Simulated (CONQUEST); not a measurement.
## InAs under changes of volume

One of the cells (27.489 Å³/atom); the others are scaled copies at fixed shape and fractional positions:

```
CELL_PARAMETERS angstrom
4.26810 0.00000 0.00000
0.00000 4.26810 0.00000
0.00000 0.00000 6.03600
ATOMIC_POSITIONS crystal
In 0.00000 0.00000 0.00000
In 0.50000 0.50000 0.50000
As 0.00000 0.50000 0.25000
As 0.50000 0.00000 0.75000
```

| Property | Result |
| --- | --- |
| Program | CONQUEST 1.3 |
| Functional | PBE |
| Potentials or basis | PseudoDojo NC PBE, DZP, grid of 40 × 40 × 60 points |
| k mesh | 6 × 6 × 5 |
| Occupations | fermi-dirac, width 0.05 eV |
| Spin | no spin polarisation |

```tsv
volume (Å³/atom)	energy over the lowest point (meV/atom)	pressure (GPa)
25.840	?	?
26.389	72.86	7.8
26.939	48.60	6.3
27.489	29.59	4.8
28.039	15.38	3.5
28.588	5.69	2.2
29.138	0.00	1.1
```

**Question.** What does the run at 25.840 Å³/atom give?

**Answer.** Energy over the lowest point 103.00 meV/atom; pressure 9.9 GPa.

Worked out: A Birch-Murnaghan fit of order 3 (a polynomial in V^(-2/3)) to the other rows has its minimum at 29.71 Å³/atom, just outside them, with B0 = V·E''(V) = 54 GPa and B' = 3.5. It gives 102.79 meV/atom at 25.840 Å³/atom, against the run's 103.00, and -dE/dV = 9.6 GPa, against 9.9.

Energies are extrapolated to zero smearing.

Caveats: the basis of atomic orbitals isn't converged, which shifts pressures, moduli and gaps; the run breaks the cell's symmetry a little (some runs).

Run times: 7 timed runs behind this (PBE equation of state) took 35 to 38 s of wall time each (median 37 s), on one thread of AMD EPYC 9B45 (Zen 5). Launch command: `Conquest`. The hosts were shared with other jobs.
